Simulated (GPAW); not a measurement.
Crystal: Ti3Pt.

```
Pt Ti
1.0
     5.03000    0.00000    0.00000
     0.00000    5.03000    0.00000
     0.00000    0.00000    5.03000
Pt Ti
2 6
Direct
  0.50000 0.50000 0.50000
  0.00000 0.00000 0.00000
  0.00000 0.50000 0.25000
  0.00000 0.50000 0.75000
  0.50000 0.25000 0.00000
  0.75000 0.00000 0.50000
  0.50000 0.75000 0.00000
  0.25000 0.00000 0.50000
```

| Item | Value |
| --- | --- |
| Program | GPAW 26.7.0 |
| Task | relaxation of cell and atoms |
| Functional | PBEsol |
| Dispersion | D4 |
| Potentials or basis | PAW data sets generated in the run's folder for this functional |
| Cutoff | 600 eV |
| Basis | pw |
| k mesh | 5 × 5 × 5 |
| Occupations | fermi-dirac, width 0.05 eV |
| Spin | no spin polarisation |

At the start: pressure -6.5 GPa; volume 15.91 Å³/atom.

Task: Where does the relaxation end?

Result: Over 4 steps the energy falls by 10.3 meV/atom and the volume is 15.29 Å³/atom (-3.9 %); space group Pm-3n (No. 223, to 0.05 Å).

The path:
| step | energy change (eV) | largest force (eV/Å) | pressure (GPa) | volume (Å³) |
| --- | --- | --- | --- | --- |
| 1 | 0.0000 | 0.0000 | -6.50 | 127.26 |
| 2 | -0.0153 | 0.0000 | -5.98 | 126.82 |
| 3 | -0.0814 | 0.0001 | 0.30 | 122.09 |
| 4 | -0.0824 | 0.0001 | -0.01 | 122.31 |

Final structure:
```
Pt Ti
1.0
     4.96388    0.00000    0.00000
     0.00000    4.96388    0.00000
     0.00000    0.00000    4.96388
Pt Ti
2 6
Direct
  0.50000 0.50000 0.50000
  0.00000 0.00000 0.00000
  0.00000 0.50000 0.25000
  0.00000 0.50000 0.75000
  0.50000 0.25000 0.00000
  0.75000 0.00000 0.50000
  0.50000 0.75000 0.00000
  0.25000 0.00000 0.50000
```

Caveat: the real-space grid changes only in steps as the cell moves; pairwise dispersion overbinds metals, which lowers pressure and volume.

The PBEsol+D4 cell relaxation behind this (8 atoms in its input) took 5.9 min on one thread of Arm Neoverse V2. The host was shared with other jobs.
